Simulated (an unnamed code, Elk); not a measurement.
**Volume dependence in CuCl by APW+lo**

```
Cu Cl
1.0
     3.91000    0.00000    0.00000
    -1.95500    3.38616    0.00000
     0.00000    0.00000    6.42000
Cu Cl
2 2
Direct
  0.33333 0.66667 0.00000
  0.66667 0.33333 0.50000
  0.33333 0.66667 0.38500
  0.66667 0.33333 0.88500
```

Atom numbers follow the list: Cu1, Cu2, Cl3, Cl4.

The cell is COD entry 9008865, as deposited and not checked against the literature; nothing was relaxed.

Method: Elk 11.2.3 with local patches, DFT, PBE, all-electron APW+lo, Dirac cores, scalar-relativistic bands.

Sampling and basis: a Γ-centred 9×9×5 k mesh, Fermi–Dirac smearing of 0.0816 eV, R·Kmax = 8 on the mean sphere radius, lmax = 10, no spin polarisation; local orbitals for empty d or f shells were added to the species files; the unnamed code's LAPW agrees with Elk's plain run of this crystal within 0.15 eV in the gap (where the two part, Elk's levels and gaps are left out).

Sphere radii are held at Cu 2.15, Cl 1.97 bohr in all runs.

```csv
run,gap on the k mesh (eV),sphere charge Cu1 (e),Vzz Cu1 (10²¹ V/m²),sphere charge Cl3 (e),Vzz Cl3 (10²¹ V/m²)
V/V(cell) = 0.94,?,27.670,1.06,14.976,?
V/V(cell) = 0.96,0.50,27.656,1.03,14.969,?
V/V(cell) = 0.98,0.47,27.644,0.99,14.962,-0.99
V/V(cell) = 0.99,0.46,27.638,0.98,14.958,-1.00
V/V(cell) = 1,0.44,27.632,0.96,14.955,-1.02
V/V(cell) = 1.01,0.43,27.627,0.95,14.952,-1.04
V/V(cell) = 1.02,0.41,27.622,0.93,14.949,-1.05
V/V(cell) = 1.04,0.38,27.612,0.90,14.944,-1.08
V/V(cell) = 1.06,0.36,27.602,0.87,14.938,-1.11
```

Task: Fill in "Vzz Cl3 (10²¹ V/m²)" for the row "V/V(cell) = 0.94".

Result: -0.91.

Task: Fill in "Vzz Cl3 (10²¹ V/m²)" for the row "V/V(cell) = 0.96".

Result: -0.95.

Task: Fill in "gap on the k mesh (eV)" for the row "V/V(cell) = 0.94".

Result: 0.54.

Wall-clock times with 4 atoms in the input: unnamed code, 80 s, on one thread (where recorded). The unnamed code was a development build.
